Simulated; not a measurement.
Relaxing AlAs

Computed with an electronic-structure code, DFT PBE, scalar-relativistic, plane waves, PAW. Cutoff 420 eV, Γ-centred k mesh, Gaussian smearing, no spin polarisation in the final step.

This is the end of a relaxation of cell and atoms.

```
Al As
1.0
     4.04165    0.00000    0.00000
    -2.02083    3.50017    0.00000
     0.00000    0.00000    6.64117
Al As
2 2
Direct
  0.33333 0.66667 0.00070
  0.66667 0.33333 0.50070
  0.33333 0.66667 0.37530
  0.66667 0.33333 0.87530
```

The zero of energy is the elements' standard structures at the same level; no fitted shifts are applied.

(1) What space group does it have?

(2) How far does it lie from the elements in energy?

(3) Is it a metal?

Answers

(1) P6_3mc (No. 186). Conventional cell: a = 4.042 Å, c = 6.641 Å. Al has 4 As at 2.48–2.49 Å; As is coordinated by 4 Al at 2.48–2.49 Å.

(2) -0.483 eV/atom.

(3) No, the gap on the 12×12×4 mesh is 1.70 eV.

The final run used a 12×12×4 mesh on its 4-atom cell and 0.02 eV smearing.

This wurtzite form isn't the usual stable structure of the compound.

Cost: 2 runs of about 0.4 core-minutes in all, on Intel Xeon 6975P-C (Granite Rapids) (shared hosts).